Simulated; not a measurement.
## ZnNi: strain and displacement

```
CELL_PARAMETERS angstrom
2.69658 0.00000 0.00000
0.00000 2.69658 0.00000
0.00000 0.00000 3.18195
ATOMIC_POSITIONS crystal
Zn 0.50000 0.50000 0.50000
Ni 0.00000 0.00000 0.00000
```

Atoms are numbered in the order listed.

Structure from Materials Project entry mp-429 (possibly hypothetical), not relaxed further.

Spin polarisation is left out, and whether a magnetic state lies lower isn't shown here.

Theory: DFT, r2SCAN, PAW with the program's default frozen-core files, scalar-relativistic.

Settings: a Γ-centred 12×12×10 k mesh, Fermi–Dirac smearing of 0.03 eV, cutoff 500 eV, no spin polarisation; the PAW files were made with PBE, and the program remakes their frozen cores for this functional.

The unchanged cell is at -0.15 GPa.

In a metal, stresses and small energies carry noise from the k mesh.

x, y and z are the Cartesian axes of the cell as listed; fractional coordinates follow a strain, and an engineering shear is twice the off-diagonal strain component.

Problem. With this change (z strained by -4 % at fixed volume), what becomes of the energy and stress?

Solution. Energy change +4.5 meV/atom; stress change (xx, yy, zz, yz, xz, xy) -0.43, -0.43, 0.89, 0.00, 0.00, 0.00 GPa, compression positive.

With z strained by +4 % at fixed volume: energy change +1.8 meV/atom; stress change (xx, yy, zz, yz, xz, xy) 1.14, 1.14, -1.99, 0.00, 0.00, 0.00 GPa, compression positive.

Problem. With this change (atom 1 (Zn) moved by (0.0693, 0.0693, 0.0693) Å), what becomes of the energy and stress and forces?

Solution. Energy change +24.0 meV/atom; stress change (xx, yy, zz, yz, xz, xy) 1.00, 1.00, 1.43, 0.84, 0.84, 0.48 GPa, compression positive; change of the force on Zn1 (-0.421, -0.421, -0.566) eV/Å.

Problem. What force constant does this one finite step give for Zn1 along its displacement (all its periodic images move with it)?

Solution. k = −ΔF·u/|u|² = 6.78 eV/Å², so the force pulls the atom back.

Cost: 4 timed runs behind this (inputs of 2 atoms) took 9.5 to 35 s of wall time each, on one thread of Arm Neoverse V1 (where recorded). Launch command of the longest: `dft run input.yaml --threads 1 --pin off --max-ram 2048MiB --backend cpu --events-out ev --progress --plain --runs-dir out`. Some hosts were shared, so the times are rough. The program was a development build.
